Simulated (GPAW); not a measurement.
# GaP (F-43m) in GPAW: notebook

One crystal, GaP, is run at these levels: r2SCAN+D3(BJ), vdW-DF, PBEsol; tasks: equation of state, band structure.

Everything below comes from runs of GPAW 26.7.0. Logs are shortened: lines on timing, memory, paths and dates and some standing lists are left out, and cuts for length are marked. The log counts tension as positive stress, the text compression.

**The experiment to reproduce.**

“Stacking defects in GaP nanowires: Electronic structure and optical properties”, 2018, arxiv:1810.01194 quotes, for a bulk crystal of GaP at 10 K: band gap 2.34 eV (indirect).

How close the calculation comes is told below.

### 1 The crystal as given

The structure is cubic, space group F-43m (No. 216). Conventional cell: a = 5.451 Å, b = 5.451 Å, c = 5.451 Å, α = 90.00°, β = 90.00°, γ = 90.00°. Ga (site symmetry -43m) is surrounded by 4 P at 2.36 Å. P (site symmetry -43m) is surrounded by 4 Ga at 2.36 Å.

### 2 Equation of state, r2SCAN+D3(BJ)

File run.py:

```python
from ase.calculators.mixing import SumCalculator
from ase.eos import EquationOfState
from ase.io import Trajectory, read
from ase.units import GPa
from dftd3.ase import DFTD3
from gpaw import GPAW, PW

atoms = read('POSCAR')

traj = Trajectory('eos.traj', 'w')
volumes, energies = [], []
for x in [0.94, 0.96, 0.98, 1.0, 1.02, 1.04, 1.06]:
    a = atoms.copy()
    a.set_cell(atoms.cell * x**(1 / 3), scale_atoms=True)
    calc = GPAW(mode=PW(600),
                xc='MGGA_X_R2SCAN+MGGA_C_R2SCAN',
                kpts={'size': (8, 8, 8), 'gamma': True},
                occupations={'name': 'fermi-dirac', 'width': 0.05},
                nbands=11,
                convergence={'density': 1e-05, 'energy': 1e-05},
                maxiter=150,
                txt=f'eos-{x:.2f}.txt')
    a.calc = SumCalculator([calc, DFTD3(method='r2scan', damping='d3bj')])
    energies.append(a.get_potential_energy())
    volumes.append(a.get_volume())
    p = -a.get_stress()[:3].mean() / GPa
    calc.write(f'eos-{x:.2f}.gpw')
    traj.write(a)
    print(f'{x:.2f} {volumes[-1]:10.4f} A^3 {energies[-1]:14.6f} eV {p:9.3f} GPa', flush=True)

v0, e0, B = EquationOfState(volumes, energies, eos='birchmurnaghan').fit()
print(f'V0 = {v0:.4f} A^3, E0 = {e0:.6f} eV, B0 = {B / GPa:.2f} GPa')
```

File POSCAR:

```
GaP
1.0
    0.0000000000      2.7252500000      2.7252500000
    2.7252500000      0.0000000000      2.7252500000
    2.7252500000      2.7252500000      0.0000000000
Ga P
1 1
Direct
    0.0000000000      0.0000000000      0.0000000000
    0.7500000000      0.7500000000      0.7500000000
```

Potentials or basis: GPAW PAW data sets (gpaw-data 1.2.1), pw.

Started as:

```sh
OMP_NUM_THREADS=1 python run.py
```

The program printed:

```text
__  _  _
 | _ |_)|_||  |
 |__||  | ||/\| - 26.7.0

Input parameters:
  mode=PW(ecut=600.0),
  convergence={'density': 1e-05, 'energy': 1e-05},
  kpts=MonkhorstPack(size=(8, 8, 8), gamma=True),
  maxiter=150,
  nbands=11,
  occupations=Occupations(name='fermi-dirac', width=0.05),
  xc=XC(name='MGGA_X_R2SCAN+MGGA_C_R2SCAN')

Diagonalizing LCAO Hamiltonian
Converting LCAO to pw mode

                    P

       Ga

Atoms  # Å, Bohr magnetons
|   | symbol |        x |        y |        z |    initial magnetic moments |
|---|--------|----------|----------|----------|-----------------------------|
| 0 |     Ga | 0.000000 | 0.000000 | 0.000000 | ( 0.0000,  0.0000,  0.0000) |
| 1 |      P | 4.004426 | 4.004426 | 4.004426 | ( 0.0000,  0.0000,  0.0000) |

Unit cell  # Å
| periodic |        x |        y |        z |  lengths |    angles |
|----------|----------|----------|----------|----------|-----------|
|      yes | 0.000000 | 2.669617 | 2.669617 | 3.775409 | 60.000000 |
|      yes | 2.669617 | 0.000000 | 2.669617 | 3.775409 | 60.000000 |
|      yes | 2.669617 | 2.669617 | 0.000000 | 3.775409 | 60.000000 |

Number of symmetries: 24
Symmetry operations  # r_c * U_cc + t_c -> r_c
|    | kind |            matrix            |
|----|------|------------------------------|
|  0 |  E   |  1, 0, 0,  0, 1, 0,  0, 0, 1 |
|  1 |  σ   |  1, 0, 0,  0, 0, 1,  0, 1, 0 |
|  2 |  σ   |  1, 0,-1,  0, 1,-1,  0, 0,-1 |
|  3 |  C3  |  1, 0,-1,  0, 0,-1,  0, 1,-1 |
|  4 |  C3  |  1,-1, 0,  0,-1, 1,  0,-1, 0 |
|  5 |  σ   |  1,-1, 0,  0,-1, 0,  0,-1, 1 |
|  6 |  σ   |  0, 1, 0,  1, 0, 0,  0, 0, 1 |
|  7 |  C3  |  0, 1, 0,  0, 0, 1,  1, 0, 0 |
|  8 |  C2  |  0, 1,-1,  1, 0,-1,  0, 0,-1 |
|  9 |  S4  |  0, 1,-1,  0, 0,-1,  1, 0,-1 |
| 10 |  C3  |  0, 0, 1,  1, 0, 0,  0, 1, 0 |
| 11 |  σ   |  0, 0, 1,  0, 1, 0,  1, 0, 0 |
| 12 |  S4  |  0, 0,-1,  1, 0,-1,  0, 1,-1 |
| 13 |  C3  |  0, 0,-1,  0, 1,-1,  1, 0,-1 |
| 14 |  S4  |  0,-1, 1,  1,-1, 0,  0,-1, 0 |
| 15 |  C2  |  0,-1, 1,  0,-1, 0,  1,-1, 0 |
| 16 |  C3  |  0,-1, 0,  1,-1, 0,  0,-1, 1 |
| 17 |  S4  |  0,-1, 0,  0,-1, 1,  1,-1, 0 |
| 18 |  S4  | -1, 1, 0, -1, 0, 1, -1, 0, 0 |
| 19 |  C3  | -1, 1, 0, -1, 0, 0, -1, 0, 1 |
| 20 |  C3  | -1, 0, 1, -1, 1, 0, -1, 0, 0 |
| 21 |  S4  | -1, 0, 1, -1, 0, 0, -1, 1, 0 |
| 22 |  σ   | -1, 0, 0, -1, 1, 0, -1, 0, 1 |
| 23 |  C2  | -1, 0, 0, -1, 0, 1, -1, 1, 0 |

BZ-sampling:
  Number of BZ points: 512
  Number of IBZ points: 29

  Monkhorst-Pack size: [8, 8, 8]
  Monkhorst-Pack shift: [0.0625, 0.0625, 0.0625]

K-points  # in reciprocal-cell coordinates
|     |                                coordinates |     weight |
|-----|--------------------------------------------|------------|
|   0 | (  0.00000000,   0.00000000,   0.00000000) | 0.00195312 |
|   1 | (  0.12500000,   0.12500000,   0.00000000) | 0.01171875 |
|   2 | (  0.12500000,   0.12500000,   0.12500000) | 0.01562500 |
|   3 | (  0.25000000,   0.12500000,   0.12500000) | 0.02343750 |
|   4 | (  0.25000000,   0.25000000,   0.00000000) | 0.01171875 |
|   5 | (  0.25000000,   0.25000000,   0.12500000) | 0.04687500 |
|   6 | (  0.25000000,   0.25000000,   0.25000000) | 0.01562500 |
|   7 | (  0.37500000,   0.25000000,  -0.37500000) | 0.04687500 |
|   8 | (  0.37500000,   0.25000000,   0.12500000) | 0.04687500 |
|   9 | (  0.37500000,   0.25000000,   0.25000000) | 0.04687500 |
| ... |                                            |            |
|  28 | (  0.50000000,   0.50000000,   0.50000000) | 0.00781250 |

Plane wave coefficients: 1287
Cutoff: 600.0 eV

Spin-components: 1 (collinear spins)
Bands:           11
Projectors:      10
Spin-degeneracy: 2
Datatype:        complex128

Parallelization:
  kpt:    1
  domain: 1
  band:   1

Density:
  Valence electrons: 8.0
  Components: 1
  Grid points: [24 24 24]
  Charge: 0.0  # |e|

Potential:
  Grid points: [24 24 24]

species:
  Ga:
    name:    Gallium
    Z:       31.0
    valence: 3
    core:    28
    charge:  0.0  # [|e|]
    compensation charges:
      type: gauss
      rc: 0.37  # [Å]
      lmax: 2
    cutoffs:
      filter: 2.06  # [Å]
      core: 4.17  # [Å]
    projectors
    | kind |    occ | energy [eV] | rcut [Å] |
    |------|--------|-------------|----------|
    |   4s |  2.000 |      -8.945 |    1.164 |
    |   4p |  1.000 |      -2.580 |    1.164 |
    |    s |        |      18.266 |    1.164 |
    |    p |        |      24.631 |    1.164 |
    |    d |        |       0.000 |    1.164 |

    Using partial waves for Ga as LCAO basis

  P:
    name:    Phosphorus
    Z:       15.0
    valence: 5
    core:    10
    charge:  0.0  # [|e|]
    compensation charges:
      type: gauss
      rc: 0.30  # [Å]
      lmax: 2
    cutoffs:
      filter: 1.69  # [Å]
      core: 1.81  # [Å]
    projectors
    | kind |    occ | energy [eV] | rcut [Å] |
    |------|--------|-------------|----------|
    |   3s |  2.000 |     -13.968 |    0.953 |
    |   3p |  3.000 |      -5.506 |    0.953 |
    |    s |        |      13.244 |    0.953 |
    |    p |        |      21.705 |    0.953 |
    |    d |        |       0.000 |    0.953 |

    Using partial waves for P as LCAO basis

Reference energy: -62187.585188  # eV

eigensolver:
  PPCG
  Converge bands: occupied
  niter=2

density mixing:
  MSR1-Mixer
  Pratt-step length: 0.05
  Maximum mixing coefficient: 0.75
  Old densities: 10
  SVD Regularization: 0.005
  Good broyden scale: 1.0
  Trust region scale: 1.0
  Backstep threshold: 4.0
  History deletion threshold: 6.0
  Fourier metric: weight=20.0, sigma=0.015

occupation numbers:
  Fermi-Dirac:
    width: 0.0500  # eV

poisson solver:
  ecut: 4800.0  # eV

xc functional:
  name: MGGA_X_R2SCAN+MGGA_C_R2SCAN with 2 nearest neighbor stencil

convergence criteria:
[... 6 lines left out ...]
|iter     | |      energy | eigst |  dens |
|---------|-|-------------|-------|-------|
|iter:   1| |  -20.817766 | -0.21 |       |
|iter:   2| |  -19.941536 | -1.48 | -0.88 |
|iter:   3| |  -36.784546 | -0.03 | -0.87 |
|iter:   4| |  -20.059392 | +0.43 | +0.14 |
|iter:   5| |  -19.952828 | -1.52 | -1.27 |
|iter:   6| |  -19.952513 | -3.16 | -1.86 |
|iter:   7| |  -19.952553 | -4.75 | -2.54 |
|iter:   8| |  -19.952567c| -5.32 | -2.90 |
|iter:   9| |  -19.952566c| -6.89 | -3.72 |
|iter:  10| |  -19.952566c| -7.84c| -4.39 |
|iter:  11| |  -19.952566c| -8.52c| -5.20c|

Converged in 11 steps
Energy contributions relative to reference atoms: (reference = -62187.585188)

Energy contributions:
  Kinetic:          29.067375
  Coulomb:         -24.675249
  Zero:             -0.032546
  External:          0.000000
  Xc:              -24.312146
  Entropy:          -0.000000
  Spinorbit:         0.000000
  ----------------------------
  Free energy:     -19.952566
  Extrapolated:    -19.952566

dipole moment: (-10.459743, -10.459743, -10.459743)  # |e|*Ang

Fermi level: 6.291
Eigenvalues  # (at kpt = [0.000, 0.000, 0.000])
| band index |      eig [eV] | occ [0-2] |
|------------|---------------|-----------|
|          0 |        -8.067 |     2.000 |
|          1 |         5.418 |     2.000 |
|          2 |         5.418 |     2.000 |
|          3 |         5.418 |     2.000 |
|          4 |         8.416 |     0.000 |
|          5 |         9.628 |     0.000 |
|          6 |         9.628 |     0.000 |
|          7 |         9.628 |     0.000 |
|          8 |        15.285 |     0.000 |
|          9 |        15.637 |     0.000 |
|         10 |        15.637 |     0.000 |

Gap: 1.809 eV
Transition (v -> c):
  (s=0, k=0, n=3, [0.00, 0.00, 0.00]) -> (s=0, k=24, n=4, [0.50, 0.50, 0.00])
Direct/indirect transitions are different
Direct gap: 2.998 eV
Transition at: (s=0, k=0, n=3, [0.00, 0.00, 0.00])

Stress tensor  # eV/Ang^3
|         x |         y |         z |
|-----------|-----------|-----------|
| -0.052221 |  0.000000 | -0.000000 |
|  0.000000 | -0.052221 |  0.000000 |
| -0.000000 |  0.000000 | -0.052221 |

# Writing to eos-0.94.gpw (mode='')
```

Run time: 4.1 min. Hardware: 1 thread of Intel Xeon Platinum 8375C at 2.90GHz (Ice Lake), shared host; peak memory 0.56 GiB.

What came out:

```yaml
Equilibrium_volume: "20.31 Å³/atom (rough: see the caveat)"
Bulk_modulus: 93 GPa (rough)
```

Energy against volume, from the lowest point:
| volume (Å³/atom) | energy (meV/atom) |
| --- | --- |
| 19.026 | 26.46 |
| 19.431 | 11.86 |
| 19.836 | 3.25 |
| 20.240 | 0.00 |
| 20.645 | 1.55 |
| 21.050 | 7.39 |
| 21.455 | 17.06 |

Caveat: the data sets keep Ga 3d, Li 1s and Be 1s frozen, and some such compounds lay over 1.5 % in volume off other programs; the PAW data sets were made with another functional, which shifts forces and pressure a little.

### 3 Band structure, vdW-DF, spin-orbit coupling, no magnetisation

File run.py:

```python
import numpy as np
from ase.dft.bandgap import bandgap
from ase.io import read, write
from gpaw import GPAW, PW
from gpaw.spinorbit import soc_eigenstates

atoms = read('POSCAR')

calc = GPAW(mode=PW(600),
            xc={'name': 'vdW-DF', 'backend': 'libvdwxc'},
            kpts={'size': (8, 8, 8), 'gamma': True},
            occupations={'name': 'fermi-dirac', 'width': 0.05},
            nbands=11,
            convergence={'density': 1e-05, 'energy': 1e-05},
            maxiter=150,
            txt='gpaw.txt')
atoms.calc = calc
energy = atoms.get_potential_energy()
forces = atoms.get_forces()
calc.write('gs.gpw')
write('result.traj', atoms)
print(f'Energy: {energy:.6f} eV')
print('Forces (eV/A):')
print(forces.round(4))
print('Fermi level:', round(calc.get_fermi_level(), 4), 'eV')
print(f'Gap: {bandgap(calc)[0]:.4f} eV, direct: {bandgap(calc, direct=True)[0]:.4f} eV')

path = atoms.cell.bandpath('GXWKGLUWLK,UX', npoints=100, eps=1e-4)
bs_calc = calc.fixed_density(kpts=path, symmetry='off', nbands=21,
                             convergence={'bands': 'CBM+6.0', 'eigenstates': 1e-6}, txt='bands.txt')
bs = bs_calc.band_structure()
bs.write('bs.json')
print(f'Gap on the path: {bandgap(bs_calc)[0]:.4f} eV')

soc = soc_eigenstates(bs_calc, theta=54.7, phi=45)
np.savetxt('soc_bands.dat', soc.eigenvalues(), fmt='%.4f')
mesh = soc_eigenstates('gs.gpw', theta=54.7, phi=45)
np.savetxt('soc_mesh.dat', mesh.eigenvalues(), fmt='%.4f')
print('Fermi level with spin-orbit coupling:', round(mesh.fermi_level, 4), 'eV')
```

POSCAR is that of step 2.

Potentials or basis: GPAW PAW data sets (gpaw-data 1.2.1), pw.

Started as:

```sh
OMP_NUM_THREADS=1 python run.py
```

gpaw.txt:

```text
__  _  _
 | _ |_)|_||  |
 |__||  | ||/\| - 26.7.0

Input parameters:
  mode=PW(ecut=600.0),
  convergence={'density': 1e-05, 'energy': 1e-05},
  kpts=MonkhorstPack(size=(8, 8, 8), gamma=True),
  maxiter=150,
  nbands=11,
  occupations=Occupations(name='fermi-dirac', width=0.05),
  xc=XC(name='vdW-DF', backend='libvdwxc')

Diagonalizing LCAO Hamiltonian
Converting LCAO to pw mode

                    P

       Ga

Atoms  # Å, Bohr magnetons
|   | symbol |        x |        y |        z |    initial magnetic moments |
|---|--------|----------|----------|----------|-----------------------------|
| 0 |     Ga | 0.000000 | 0.000000 | 0.000000 | ( 0.0000,  0.0000,  0.0000) |
| 1 |      P | 4.087875 | 4.087875 | 4.087875 | ( 0.0000,  0.0000,  0.0000) |

Unit cell  # Å
| periodic |        x |        y |        z |  lengths |    angles |
|----------|----------|----------|----------|----------|-----------|
|      yes | 0.000000 | 2.725250 | 2.725250 | 3.854086 | 60.000000 |
|      yes | 2.725250 | 0.000000 | 2.725250 | 3.854086 | 60.000000 |
|      yes | 2.725250 | 2.725250 | 0.000000 | 3.854086 | 60.000000 |

Number of symmetries: 24
Symmetry operations  # r_c * U_cc + t_c -> r_c
|    | kind |            matrix            |
|----|------|------------------------------|
|  0 |  E   |  1, 0, 0,  0, 1, 0,  0, 0, 1 |
|  1 |  σ   |  1, 0, 0,  0, 0, 1,  0, 1, 0 |
|  2 |  σ   |  1, 0,-1,  0, 1,-1,  0, 0,-1 |
|  3 |  C3  |  1, 0,-1,  0, 0,-1,  0, 1,-1 |
|  4 |  C3  |  1,-1, 0,  0,-1, 1,  0,-1, 0 |
|  5 |  σ   |  1,-1, 0,  0,-1, 0,  0,-1, 1 |
|  6 |  σ   |  0, 1, 0,  1, 0, 0,  0, 0, 1 |
|  7 |  C3  |  0, 1, 0,  0, 0, 1,  1, 0, 0 |
|  8 |  C2  |  0, 1,-1,  1, 0,-1,  0, 0,-1 |
|  9 |  S4  |  0, 1,-1,  0, 0,-1,  1, 0,-1 |
| 10 |  C3  |  0, 0, 1,  1, 0, 0,  0, 1, 0 |
| 11 |  σ   |  0, 0, 1,  0, 1, 0,  1, 0, 0 |
| 12 |  S4  |  0, 0,-1,  1, 0,-1,  0, 1,-1 |
| 13 |  C3  |  0, 0,-1,  0, 1,-1,  1, 0,-1 |
| 14 |  S4  |  0,-1, 1,  1,-1, 0,  0,-1, 0 |
| 15 |  C2  |  0,-1, 1,  0,-1, 0,  1,-1, 0 |
| 16 |  C3  |  0,-1, 0,  1,-1, 0,  0,-1, 1 |
| 17 |  S4  |  0,-1, 0,  0,-1, 1,  1,-1, 0 |
| 18 |  S4  | -1, 1, 0, -1, 0, 1, -1, 0, 0 |
| 19 |  C3  | -1, 1, 0, -1, 0, 0, -1, 0, 1 |
| 20 |  C3  | -1, 0, 1, -1, 1, 0, -1, 0, 0 |
| 21 |  S4  | -1, 0, 1, -1, 0, 0, -1, 1, 0 |
| 22 |  σ   | -1, 0, 0, -1, 1, 0, -1, 0, 1 |
| 23 |  C2  | -1, 0, 0, -1, 0, 1, -1, 1, 0 |

BZ-sampling:
  Number of BZ points: 512
  Number of IBZ points: 29

  Monkhorst-Pack size: [8, 8, 8]
  Monkhorst-Pack shift: [0.0625, 0.0625, 0.0625]

K-points  # in reciprocal-cell coordinates
|     |                                coordinates |     weight |
|-----|--------------------------------------------|------------|
|   0 | (  0.00000000,   0.00000000,   0.00000000) | 0.00195312 |
|   1 | (  0.12500000,   0.12500000,   0.00000000) | 0.01171875 |
|   2 | (  0.12500000,   0.12500000,   0.12500000) | 0.01562500 |
|   3 | (  0.25000000,   0.12500000,   0.12500000) | 0.02343750 |
|   4 | (  0.25000000,   0.25000000,   0.00000000) | 0.01171875 |
|   5 | (  0.25000000,   0.25000000,   0.12500000) | 0.04687500 |
|   6 | (  0.25000000,   0.25000000,   0.25000000) | 0.01562500 |
|   7 | (  0.37500000,   0.25000000,  -0.37500000) | 0.04687500 |
|   8 | (  0.37500000,   0.25000000,   0.12500000) | 0.04687500 |
|   9 | (  0.37500000,   0.25000000,   0.25000000) | 0.04687500 |
| ... |                                            |            |
|  28 | (  0.50000000,   0.50000000,   0.50000000) | 0.00781250 |

Plane wave coefficients: 1365
Cutoff: 600.0 eV

Spin-components: 1 (collinear spins)
Bands:           11
Projectors:      10
Spin-degeneracy: 2
Datatype:        complex128

Parallelization:
  kpt:    1
  domain: 1
  band:   1

Density:
  Valence electrons: 8.0
  Components: 1
  Grid points: [24 24 24]
  Charge: 0.0  # |e|

Potential:
  Grid points: [24 24 24]

species:
  Ga:
    name:    Gallium
    Z:       31.0
    valence: 3
    core:    28
    charge:  0.0  # [|e|]
    compensation charges:
      type: gauss
      rc: 0.37  # [Å]
      lmax: 2
    cutoffs:
      filter: 2.06  # [Å]
      core: 4.17  # [Å]
    projectors
    | kind |    occ | energy [eV] | rcut [Å] |
    |------|--------|-------------|----------|
    |   4s |  2.000 |      -8.879 |    1.164 |
    |   4p |  1.000 |      -2.530 |    1.164 |
    |    s |        |      18.332 |    1.164 |
    |    p |        |      24.682 |    1.164 |
    |    d |        |       0.000 |    1.164 |

    Using partial waves for Ga as LCAO basis

  P:
    name:    Phosphorus
    Z:       15.0
    valence: 5
    core:    10
    charge:  0.0  # [|e|]
    compensation charges:
      type: gauss
      rc: 0.30  # [Å]
      lmax: 2
    cutoffs:
      filter: 1.69  # [Å]
      core: 1.81  # [Å]
    projectors
    | kind |    occ | energy [eV] | rcut [Å] |
    |------|--------|-------------|----------|
    |   3s |  2.000 |     -13.940 |    0.953 |
    |   3p |  3.000 |      -5.481 |    0.953 |
    |    s |        |      13.271 |    0.953 |
    |    p |        |      21.731 |    0.953 |
    |    d |        |       0.000 |    0.953 |

    Using partial waves for P as LCAO basis

Reference energy: -62194.484879  # eV

eigensolver:
  PPCG
  Converge bands: occupied
  niter=2

density mixing:
  MSR1-Mixer
  Pratt-step length: 0.05
  Maximum mixing coefficient: 0.75
  Old densities: 10
  SVD Regularization: 0.005
  Good broyden scale: 1.0
  Trust region scale: 1.0
  Backstep threshold: 4.0
  History deletion threshold: 6.0
  Fourier metric: weight=20.0, sigma=0.015

occupation numbers:
  Fermi-Dirac:
    width: 0.0500  # eV

poisson solver:
  ecut: 4800.0  # eV

xc functional:
  name: vdW-DF with libvdwxc
  Mode: serial
  Semilocal: GGA_X_PBE_R+LDA_C_PW with 2 nearest neighbor stencil
  Local blocksize: 48 x 48 x 48
  PAW datasets: revPBE

convergence criteria:
[... 6 lines left out ...]
|iter     | |      energy | eigst |  dens |
|---------|-|-------------|-------|-------|
|iter:   1| |  -57.547006 | -0.26 |       |
|iter:   2| |  -57.504501 | -2.35 | -0.81 |
|iter:   3| |  -57.337727 | -1.74 | -0.85 |
|iter:   4| |  -57.341010 | -3.42 | -1.48 |
|iter:   5| |  -57.341648 | -4.26 | -1.97 |
|iter:   6| |  -57.341703 | -5.35 | -2.80 |
|iter:   7| |  -57.341706c| -6.84 | -3.59 |
|iter:   8| |  -57.341706c| -7.87c| -4.07 |
|iter:   9| |  -57.341706c| -8.48c| -5.37c|

Converged in 9 steps
Energy contributions relative to reference atoms: (reference = -62194.484879)

Energy contributions:
  Kinetic:          29.120490
  Coulomb:         -25.592108
  Zero:             -0.007197
  External:          0.000000
  Xc:              -60.862891
  Entropy:          -0.000000
  Spinorbit:         0.000000
  ----------------------------
  Free energy:     -57.341706
  Extrapolated:    -57.341706

dipole moment: (-10.852612, -10.852612, -10.852612)  # |e|*Ang

Fermi level: 5.866
Eigenvalues  # (at kpt = [0.000, 0.000, 0.000])
| band index |      eig [eV] | occ [0-2] |
|------------|---------------|-----------|
|          0 |        -7.413 |     2.000 |
|          1 |         4.986 |     2.000 |
|          2 |         4.986 |     2.000 |
|          3 |         4.986 |     2.000 |
|          4 |         6.967 |     0.000 |
|          5 |         9.004 |     0.000 |
|          6 |         9.004 |     0.000 |
|          7 |         9.004 |     0.000 |
|          8 |        14.175 |     0.000 |
|          9 |        14.736 |     0.000 |
|         10 |        14.736 |     0.000 |

Gap: 1.827 eV
Transition (v -> c):
  (s=0, k=0, n=3, [0.00, 0.00, 0.00]) -> (s=0, k=12, n=4, [0.38, 0.38, 0.00])
Direct/indirect transitions are different
Direct gap: 1.981 eV
Transition at: (s=0, k=0, n=3, [0.00, 0.00, 0.00])

Forces  # eV/Ang
|        x |       y |        z |
|----------|---------|----------|
| -0.00000 | 0.00000 | -0.00000 |  # Ga   0
| -0.00000 | 0.00000 |  0.00000 |  # P    1

# Writing to gs.gpw (mode='')
```

It took 27 s on 1 thread of Intel Xeon Platinum 8375C at 2.90GHz (Ice Lake), shared host; peak memory 0.29 GiB.

What came out:

```yaml
Free_energy: -57.3417 eV
Band_gap_on_the_k_mesh: 1.80 eV, indirect (least direct gap 1.95 eV)
Band_gap_along_the_path: 1.75 eV, indirect (least direct gap 1.95 eV)
```

Levels at the corners of the path, in eV from the valence-band top:
```csv
point,band 6,band 7,band 8,band 9,band 10,band 11
Γ,0.00,0.00,0.00,1.95,1.95,3.87
X,-2.66,-2.64,-2.64,1.82,1.82,1.97
W,-3.52,-3.37,-3.32,4.83,4.83,4.91
K,-3.86,-2.23,-2.23,2.34,2.34,4.91
Γ,0.00,0.00,0.00,1.95,1.95,3.87
L,-1.16,-1.08,-1.08,1.80,1.80,4.79
U,-3.86,-2.23,-2.23,2.34,2.34,4.91
W,-3.52,-3.37,-3.32,4.83,4.83,4.91
L,-1.16,-1.08,-1.08,1.80,1.80,4.79
K,-3.86,-2.23,-2.23,2.34,2.34,4.91
U,-3.86,-2.23,-2.23,2.34,2.34,4.91
X,-2.66,-2.64,-2.64,1.82,1.82,1.97
```

Caveat: spin-orbit coupling was added after a scalar SCF, so levels and gaps hold it while energy, forces, pressure and moments don't; this program's spin-orbit splittings come out too wide for heavy elements; the PAW data sets were made with another functional, which shifts forces and pressure a little.

[end of part 1 of 2]
